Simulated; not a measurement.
Input of a run:

input

```
crystal:
  lattice:
    - [1.6600684646, 0.9584409749, 6.859786385]
    - [-1.6600684646, 0.9584409749, 6.859786385]
    - [0.0, -1.9168819498, 6.859786385]
  atoms:
    - { symbol: Mo, position: [0.66675996, 0.66675996, 0.66675996] }
    - { symbol: Se, position: [0.25306245, 0.25306245, 0.25306245] }
    - { symbol: Se, position: [0.41384459, 0.41384459, 0.41384459] }
hamiltonian:
  xc: hse06
  pseudopotentials: { kind: paw }
kpoints:
  mp_grid: { grid: [6, 6, 6] }
  band_path:
    path:
      - [[0.0, 0.0, 0.0], [0.5, 0.0, 0.0], [0.5, 0.1796808914, -0.1796808914]]
      - [[0.8203191086, 0.5, 0.1796808914], [0.5, 0.5, 0.5], [0.0, 0.0, 0.0], [0.3398404457, 0.0, -0.3398404457]]
      - [[0.6601595543, 0.3398404457, 0.0], [0.5, 0.5, 0.0], [0.6601595543, 0.6601595543, 0.1796808914], [0.5, 0.5, 0.5]]
      - [[0.5, 0.0, 0.0], [0.8203191086, 0.3398404457, 0.3398404457]]
    npoints: 4
scf:
  occupations: { method: fermi_dirac, width: 0.05 }
  n_extra_bands: 7
output:
  forces: true
  stress: true
  eigenvalues: true
  fatbands: false
  write_density: true
  write_potential: true
  elf: true
  volumetric_format: npy
```

Task: What does it give for the largest force?

Result: 0.337 eV/Å.

Task: What does it give for the pressure?

Result: -2.8 GPa.

Task: Estimate the band gap along the path.

Result: 1.64 eV, indirect (least direct gap 1.87 eV).

Forces on the atoms (eV/Å):
```
Mo   0.000  0.000  0.021
Se   0.000  0.000  0.316
Se   0.000  0.000 -0.337
```

Caveat: the PAW data sets come from PBE, with cores solved anew for the run's functional, which leaves a small shift of forces and pressure; the thresholds are loose for stress.

Time and hardware: the HSE06 band structure behind this (3 atoms in its input) took 2.4 min of wall time on one NVIDIA H100 GPU, with 2 threads of AMD EPYC 7R13 (Zen 3). The host was shared with other jobs. The program was a development build.
